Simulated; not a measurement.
CaC2:

```
CELL_PARAMETERS angstrom
-1.93430 1.93430 3.20211
1.93430 -1.93430 3.20211
1.93430 1.93430 -3.20211
ATOMIC_POSITIONS crystal
Ca 0.00000 0.00000 0.00000
C 0.40211 0.40211 0.00000
C 0.59789 0.59789 0.00000
```

The cell comes from a database or a generator and needn't be the stable form of this composition.

| Item | Value |
| --- | --- |
| Program | unnamed code |
| Task | relaxation of cell and atoms |
| Functional | PBEsol |
| Potentials or basis | built-in PAW |
| Cutoff | 420 eV (not typed: the program's choice for these potentials) |
| k mesh | 10 × 10 × 10 |
| Occupations | fermi-dirac, width 0.05 eV |
| Spin | no spin polarisation |

At the start: volume 15.97 Å³/atom.

Problem. Where does the relaxation end?

Solution. It ends after 7 steps and the volume is 15.42 Å³/atom (-3.5 %); space group I4/mmm (No. 139, to 0.05 Å).

Step by step:
| step | energy change (eV) | largest force (eV/Å) | volume (Å³) |
| --- | --- | --- | --- |
| 1 | 0.0000 | 0.5869 | 47.92 |
| 2 | -0.0084 | 0.0704 | 44.95 |
| 3 | -0.0150 | 0.0512 | 46.34 |
| 4 | -0.0151 | 0.0100 | 46.29 |
| 5 | -0.0133 | 0.0121 | 46.29 |
| 6 | -0.0133 | 0.0017 | 46.25 |
| 7 | -0.0133 | 0.0016 | 46.25 |

Final structure:
```
Ca C
1.0
    -1.91001    1.91001    3.16916
     1.91001   -1.91001    3.16916
     1.91001    1.91001   -3.16916
Ca C
1 2
Cartesian
  0.0000 0.0000 0.0000
  0.0000 0.0000 2.5393
  0.0000 0.0000 3.7990
```

Caveat: the plane-wave basis is chosen anew once the cell has moved, so the energies of steps on either side of that aren't comparable; the PAW data sets come from PBE, with cores solved anew for the run's functional, which leaves a small shift of forces and pressure.

Time and hardware: the PBEsol cell relaxation behind this (3 atoms in its input) took 4.8 s of wall time on 2 threads of AMD EPYC 9R45 (Zen 5), with a peak memory of 0.41 GiB. Command: `dft run input.yaml --threads 2 --pin off --max-ram 5632MiB --backend cpu --events-out ev --progress --plain --runs-dir out`. The host was shared, and the program was a development build.
